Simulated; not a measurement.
**LuP under changes of volume**

One of the cells (21.067 Å³/atom); the others are scaled copies at fixed shape and fractional positions:

```xyz
2
Lattice="0.0000 2.7619 2.7619 2.7619 0.0000 2.7619 2.7619 2.7619 0.0000" Properties=species:S:1:pos:R:3 pbc="T T T"
Lu    0.0000    0.0000    0.0000
P     2.7619    2.7619    2.7619
```

The cell comes from a database or a generator and needn't be the stable form of this composition.

```yaml
Program: an electronic-structure code
Functional: B88-PBE
Potentials_or_basis: all-electron LAPW, scalar-relativistic
Cutoff: 209 eV (chosen from the basis error)
Basis_error_allowed: 0.001 eV/atom
k_mesh: 8 × 8 × 8
Occupations: cold, width 0.1 eV
Spin: collinear spin, ferromagnetic start
Starting_moments: "[1.0, 0.0] μB"
Fixed_moment: 1 μB
```

| volume (Å³/atom) | energy over the lowest point (meV/atom) | pressure (GPa) |
| --- | --- | --- |
| 19.803 | 21.31 | 5.8 |
| 20.224 | ? | ? |
| 20.646 | 1.96 | 1.7 |
| 21.067 | 0.00 | -0.1 |
| 21.488 | 2.54 | -1.8 |
| 21.910 | 9.17 | -3.2 |
| 22.331 | 19.48 | -4.6 |

Question: What does the run at 20.224 Å³/atom give?

Answer: Energy over the lowest point 8.89 meV/atom; pressure 3.6 GPa.

Worked out: A Birch-Murnaghan fit of order 3 (a polynomial in V^(-2/3)) to the other rows has its minimum at 21.03 Å³/atom with B0 = V·E''(V) = 86 GPa and B' = 3.9. It gives 8.90 meV/atom at 20.224 Å³/atom, against the run's 8.89, and -dE/dV = 3.6 GPa, against 3.6.

Energies are extrapolated to zero smearing.

Caveats: the total moment is fixed, so each spin has its own Fermi level.

Run times: 7 timed runs behind this (B88-PBE single point; inputs of 2 atoms) took 26 to 28 s of wall time each (median 27 s), on one thread of AMD EPYC 7R43 (Zen 3). Launch command: `dft run input.yaml --threads 1 --pin off --max-ram 2560MiB --backend cpu --events-out ev --progress --plain --runs-dir out`. The hosts were shared, so the times are rough. The program was a development build.
